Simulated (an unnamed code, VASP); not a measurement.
## MoP in VASP and in the unnamed code

File INCAR:

```
SYSTEM = MoP
ALGO = Normal ; EDIFF = 1E-6
ENCUT = 520 ; GGA = PE
ISIF = 2 ; ISMEAR = 0
LASPH = .True. ; LCHARG = .False.
LREAL = .False. ; LWAVE = .False.
NBANDS = 16 ; NELM = 60
PREC = Accurate ; SIGMA = 0.015
```

Contents of KPOINTS:

```
k-points
0
Gamma
  10 10 8
  0 0 0
```

Contents of POSCAR:

```
MoP
1.0
    3.2230000000      0.0000000000      0.0000000000
   -1.6115000000      2.7911998764      0.0000000000
    0.0000000000      0.0000000000      3.1910000000
Mo P
1 1
Direct
    0.0000000000      0.0000000000      0.0000000000
    0.3333333333      0.6666666667      0.5000000000
```

File input.yaml:

```yaml
crystal:
  lattice:
    - [3.223, 0.0, 0.0]
    - [-1.6115, 2.7911998764, 0.0]
    - [0.0, 0.0, 3.191]
  atoms:
    - { symbol: Mo, position: [0.0, 0.0, 0.0] }
    - { symbol: P, position: [0.3333333333, 0.6666666667, 0.5] }
hamiltonian:
  xc: pbe
  pseudopotentials: { kind: paw }
kpoints:
  mp_grid: { grid: [10, 10, 8] }
scf:
  occupations: { method: gaussian, width: 0.015 }
output:
  forces: true
  stress: true
  eigenvalues: true
```

Alike in both runs: task single point; functional PBE; k mesh 10 × 10 × 8; occupations gaussian, width 0.015 eV; no spin polarisation.

```csv
,VASP,unnamed code
version,VASP 6.6.1,unnamed code
potentials or method,"VASP PAW PBE potentials, release 64 (Mo_sv, P)",unnamed-code PAW
plane-wave cutoff (eV),520,420
valence electrons in the cell,19,19
```

```csv
,VASP,unnamed code,unnamed code less VASP
gap on the k mesh at the Fermi level (eV),none,none,-
pressure (GPa),2.6,2.5,-0.11
largest component of the traceless stress (GPa),0.54,0.53,-0.007
```

A gap of «none» marks a metal or a gap that the smearing closes.

Time and hardware:

|  | VASP | unnamed code |
| --- | --- | --- |
| wall time | not given | 3.7 s |
| run on | 1 core | 2 threads |
| processor | Intel Xeon Platinum 8259CL (Skylake/Cascade Lake) | Intel Xeon at 2.5 GHz (Skylake/Cascade Lake) |
| launch command | `mpirun -np 1 vasp_std > vasp.out` | `dft run input.yaml --threads 2 --pin off --max-ram 5632MiB --backend cpu --events-out ev --progress --plain --runs-dir out` |

Each time is that of a single run on a shared host, so it is rough. A time includes anything else that the run computed. The unnamed code was a development build. These times show the scale of the cost.
